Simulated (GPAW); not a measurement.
# Te2Mo (P6_3/mmc) in GPAW: equation of state with vdW-DF

Aim: the equation of state of Te2Mo with vdW-DF.

Program: GPAW 26.7.0. These are calculated values, not measurements. Logs are shortened: lines on timing, memory, paths and dates and some standing lists are left out, and cuts for length are marked. The log counts tension as positive stress, the text compression.

## 1. Starting point

The structure is hexagonal, space group P6_3/mmc (No. 194). The conventional cell has a = 3.518 Å, b = 3.518 Å, c = 13.974 Å, α = 90.00°, β = 90.00°, γ = 120.00°. Te (site symmetry 3m) has 3 Mo at 2.72 Å as nearest neighbours. Around Mo (site symmetry -6m2) lie 6 Te at 2.72 Å.

## 2. Equation of state, vdW-DF

Contents of run.py:

```python
from ase.eos import EquationOfState
from ase.io import Trajectory, read
from ase.units import GPa
from gpaw import GPAW, PW

atoms = read('POSCAR')

traj = Trajectory('eos.traj', 'w')
volumes, energies = [], []
for x in [0.94, 0.96, 0.98, 1.0, 1.02, 1.04, 1.06]:
    a = atoms.copy()
    a.set_cell(atoms.cell * x**(1 / 3), scale_atoms=True)
    calc = GPAW(mode=PW(600),
                xc={'name': 'vdW-DF', 'backend': 'libvdwxc'},
                kpts={'size': (5, 5, 2), 'gamma': True},
                occupations={'name': 'fermi-dirac', 'width': 0.05},
                nbands=46,
                convergence={'density': 1e-05, 'energy': 1e-05},
                maxiter=150,
                txt=f'eos-{x:.2f}.txt')
    a.calc = calc
    energies.append(a.get_potential_energy(force_consistent=True))
    volumes.append(a.get_volume())
    calc.write(f'eos-{x:.2f}.gpw')
    traj.write(a)
    print(f'{x:.2f} {volumes[-1]:10.4f} A^3 {energies[-1]:14.6f} eV', flush=True)

v0, e0, B = EquationOfState(volumes, energies, eos='birchmurnaghan').fit()
print(f'V0 = {v0:.4f} A^3, E0 = {e0:.6f} eV, B0 = {B / GPa:.2f} GPa')
```

Contents of POSCAR:

```
Te2Mo
1.0
    3.5182000000      0.0000000000      0.0000000000
   -1.7591000000      3.0468505756      0.0000000000
    0.0000000000      0.0000000000     13.9736000000
Te Mo
4 2
Direct
    0.6666666667      0.3333333333      0.3790000000
    0.3333333333      0.6666666667      0.8790000000
    0.6666666667      0.3333333333      0.1210000000
    0.3333333333      0.6666666667      0.6210000000
    0.6666666667      0.3333333333      0.7500000000
    0.3333333333      0.6666666667      0.2500000000
```

Potentials or basis: GPAW PAW data sets (gpaw-data 1.2.1), pw.

The run is started by

```console
> OMP_NUM_THREADS=1 python run.py
```

Output:

```text
__  _  _
 | _ |_)|_||  |
 |__||  | ||/\| - 26.7.0

Input parameters:
  mode=PW(ecut=600.0),
  convergence={'density': 1e-05, 'energy': 1e-05},
  kpts=MonkhorstPack(size=(5, 5, 2), gamma=True),
  maxiter=150,
  nbands=46,
  occupations=Occupations(name='fermi-dirac', width=0.05),
  xc=XC(name='vdW-DF', backend='libvdwxc')

Diagonalizing LCAO Hamiltonian
Converting LCAO to pw mode

        Te

           Mo
        Te

           Te
        Mo

           Te

Atoms  # Å, Bohr magnetons
|   | symbol |         x |        y |         z |    initial magnetic moments |
|---|--------|-----------|----------|-----------|-----------------------------|
| 0 |     Te |  1.723190 | 0.994884 |  5.187883 | ( 0.0000,  0.0000,  0.0000) |
| 1 |     Te | -0.000000 | 1.989768 | 12.032055 | ( 0.0000,  0.0000,  0.0000) |
| 2 |     Te |  1.723190 | 0.994884 |  1.656290 | ( 0.0000,  0.0000,  0.0000) |
| 3 |     Te | -0.000000 | 1.989768 |  8.500462 | ( 0.0000,  0.0000,  0.0000) |
| 4 |     Mo |  1.723190 | 0.994884 | 10.266258 | ( 0.0000,  0.0000,  0.0000) |
| 5 |     Mo | -0.000000 | 1.989768 |  3.422086 | ( 0.0000,  0.0000,  0.0000) |

Unit cell  # Å
| periodic |         x |        y |         z |   lengths |     angles |
|----------|-----------|----------|-----------|-----------|------------|
|      yes |  3.446380 | 0.000000 |  0.000000 |  3.446380 |  90.000000 |
|      yes | -1.723190 | 2.984652 |  0.000000 |  3.446380 |  90.000000 |
|      yes |  0.000000 | 0.000000 | 13.688344 | 13.688344 | 120.000000 |

Number of symmetries: 12
Symmetry operations  # r_c * U_cc + t_c -> r_c
|    | kind |            matrix            |
|----|------|------------------------------|
|  0 |  σ   |  1, 1, 0,  0,-1, 0,  0, 0, 1 |
|  1 |  S6  |  1, 1, 0, -1, 0, 0,  0, 0,-1 |
|  2 |  E   |  1, 0, 0,  0, 1, 0,  0, 0, 1 |
|  3 |  C2  |  1, 0, 0, -1,-1, 0,  0, 0,-1 |
|  4 |  C2  |  0, 1, 0,  1, 0, 0,  0, 0,-1 |
|  5 |  C3  |  0, 1, 0, -1,-1, 0,  0, 0, 1 |
|  6 |  S6  |  0,-1, 0,  1, 1, 0,  0, 0,-1 |
|  7 |  σ   |  0,-1, 0, -1, 0, 0,  0, 0, 1 |
|  8 |  σ   | -1, 0, 0,  1, 1, 0,  0, 0, 1 |
|  9 |  i   | -1, 0, 0,  0,-1, 0,  0, 0,-1 |
| 10 |  C3  | -1,-1, 0,  1, 0, 0,  0, 0, 1 |
| 11 |  C2  | -1,-1, 0,  0, 1, 0,  0, 0,-1 |

BZ-sampling:
  Number of BZ points: 50
  Number of IBZ points: 10

  Monkhorst-Pack size: [5, 5, 2]
  Monkhorst-Pack shift: [0.0, 0.0, 0.25]

K-points  # in reciprocal-cell coordinates
|   |                                coordinates |     weight |
|---|--------------------------------------------|------------|
| 0 | (  0.00000000,   0.00000000,   0.00000000) | 0.02000000 |
| 1 | (  0.00000000,   0.00000000,   0.50000000) | 0.02000000 |
| 2 | (  0.20000000,   0.00000000,   0.00000000) | 0.12000000 |
| 3 | (  0.20000000,   0.00000000,   0.50000000) | 0.12000000 |
| 4 | (  0.40000000,  -0.20000000,   0.00000000) | 0.12000000 |
| 5 | (  0.40000000,  -0.20000000,   0.50000000) | 0.12000000 |
| 6 | (  0.40000000,   0.00000000,   0.00000000) | 0.12000000 |
| 7 | (  0.40000000,   0.00000000,   0.50000000) | 0.12000000 |
| 8 | (  0.40000000,   0.40000000,   0.00000000) | 0.12000000 |
| 9 | (  0.40000000,   0.40000000,   0.50000000) | 0.12000000 |

Plane wave coefficients: 4730
Cutoff: 600.0 eV

Spin-components: 1 (collinear spins)
Bands:           46
Projectors:      32
Spin-degeneracy: 2
Datatype:        complex128

Parallelization:
  kpt:    1
  domain: 1
  band:   1

Density:
  Valence electrons: 52.0
  Components: 1
  Grid points: [20 20 80]
  Charge: 0.0  # |e|

Potential:
  Grid points: [20 20 80]

species:
  Te:
    name:    Tellurium
    Z:       52.0
    valence: 6
    core:    46
    charge:  0.0  # [|e|]
    compensation charges:
      type: gauss
      rc: 0.36  # [Å]
      lmax: 2
    cutoffs:
      filter: 2.09  # [Å]
      core: 3.17  # [Å]
    projectors
    | kind |    occ | energy [eV] | rcut [Å] |
    |------|--------|-------------|----------|
    |   5s |  2.000 |     -15.027 |    1.180 |
    |   5p |  4.000 |      -5.913 |    1.196 |
    |    s |        |      12.185 |    1.180 |
    |    p |        |      21.299 |    1.196 |
    |    d |        |       0.000 |    1.238 |

    Using partial waves for Te as LCAO basis

  Mo:
    name:    Molybdenum
    Z:       42.0
    valence: 14
    core:    28
    charge:  0.0  # [|e|]
    compensation charges:
      type: gauss
      rc: 0.38  # [Å]
      lmax: 2
    cutoffs:
      filter: 2.16  # [Å]
      core: 1.42  # [Å]
    projectors
    | kind |    occ | energy [eV] | rcut [Å] |
    |------|--------|-------------|----------|
    |   4s |  2.000 |     -64.252 |    1.238 |
    |   5s |  1.000 |      -3.999 |    1.238 |
    |   4p |  6.000 |     -38.444 |    1.296 |
    |   5p |  0.000 |      -1.008 |    1.296 |
    |   4d |  5.000 |      -3.700 |    1.296 |
    |    d |        |      23.512 |    1.296 |

    Using partial waves for Mo as LCAO basis

Reference energy: -959468.223304  # eV

eigensolver:
  PPCG
  Converge bands: occupied
  niter=2

density mixing:
  MSR1-Mixer
  Pratt-step length: 0.05
  Maximum mixing coefficient: 0.75
  Old densities: 10
  SVD Regularization: 0.005
  Good broyden scale: 1.0
  Trust region scale: 1.0
  Backstep threshold: 4.0
  History deletion threshold: 6.0
  Fourier metric: weight=20.0, sigma=0.015

occupation numbers:
  Fermi-Dirac:
    width: 0.0500  # eV

poisson solver:
  ecut: 4800.0  # eV

xc functional:
  name: vdW-DF with libvdwxc
  Mode: serial
  Semilocal: GGA_X_PBE_R+LDA_C_PW with 2 nearest neighbor stencil
  Local blocksize: 40 x 40 x 160
  PAW datasets: revPBE

convergence criteria:
[... 6 lines left out ...]
|iter     | |      energy | eigst |  dens |
|---------|-|-------------|-------|-------|
|iter:   1| | -359.861452 | +0.48 |       |
|iter:   2| | -359.829581 | -1.41 | -1.14 |
|iter:   3| | -359.537721 | -1.52 | -1.17 |
|iter:   4| | -359.226141 | -1.73 | -1.35 |
|iter:   5| | -359.131919 | -2.42 | -1.71 |
|iter:   6| | -359.145617 | -3.10 | -2.09 |
|iter:   7| | -359.138159 | -3.93 | -2.38 |
|iter:   8| | -359.137733 | -4.69 | -2.76 |
|iter:   9| | -359.137779c| -5.68 | -3.27 |
|iter:  10| | -359.137779c| -7.00 | -4.14 |
|iter:  11| | -359.137779c| -7.55c| -4.72 |
|iter:  12| | -359.137779c| -7.87c| -5.25c|

Converged in 12 steps
Energy contributions relative to reference atoms: (reference = -959468.223304)

Energy contributions:
  Kinetic:          78.951871
  Coulomb:         -77.122516
  Zero:             -0.790794
  External:          0.000000
  Xc:             -360.176295
  Entropy:          -0.000090
  Spinorbit:         0.000000
  ----------------------------
  Free energy:    -359.137824
  Extrapolated:   -359.137779

dipole moment: (-0.000097, -0.000168, -0.000770)  # |e|*Ang

Fermi level: 9.375
Eigenvalues  # (at kpt = [0.000, 0.000, 0.000])
| band index |      eig [eV] | occ [0-2] |
|------------|---------------|-----------|
|          0 |       -51.835 |     2.000 |
|        ... |               |           |
|         18 |         7.068 |     2.000 |
|         19 |         7.853 |     2.000 |
|         20 |         7.902 |     2.000 |
|         21 |         7.902 |     2.000 |
|         22 |         7.939 |     2.000 |
|         23 |         7.939 |     2.000 |
[... 8 lines left out ...]
|         32 |        12.695 |     0.000 |
|         33 |        12.695 |     0.000 |
|        ... |               |           |
|         45 |        20.474 |     0.000 |

Gap: 0.697 eV
Transition (v -> c):
  (s=0, k=0, n=25, [0.00, 0.00, 0.00]) -> (s=0, k=4, n=26, [0.40, -0.20, 0.00])
Direct/indirect transitions are different
Direct gap: 1.354 eV
Transition at: (s=0, k=4, n=25, [0.40, -0.20, 0.00])
# Writing to eos-0.94.gpw (mode='')
```

Run time: 3.5 min. Hardware: 1 thread of Intel Xeon Platinum 8559C (Emerald Rapids), shared host; peak memory 0.72 GiB.

What came out:

```yaml
Equilibrium_volume: "27.02 Å³/atom (rough: see the caveat)"
Bulk_modulus_at_fixed_shape_and_positions: 82 GPa (rough)
```

Energy against volume, from the lowest point:
| volume (Å³/atom) | energy (meV/atom) |
| --- | --- |
| 23.467 | 150.98 |
| 23.966 | 106.63 |
| 24.466 | 70.96 |
| 24.965 | 43.19 |
| 25.464 | 22.55 |
| 25.963 | 8.37 |
| 26.463 | 0.00 |

Caveat: the k mesh is coarse (spacing up to 0.41 Å⁻¹), so the values aren't converged; the minimum lies near or beyond the end of the volumes run; the cell was scaled at fixed shape and fractional positions, which overstates the stiffness of a crystal with free parameters, most of all of layers and chains; the PAW data sets were made with another functional, which shifts forces and pressure a little. Spin-orbit coupling is left out, which matters for the levels of Te.
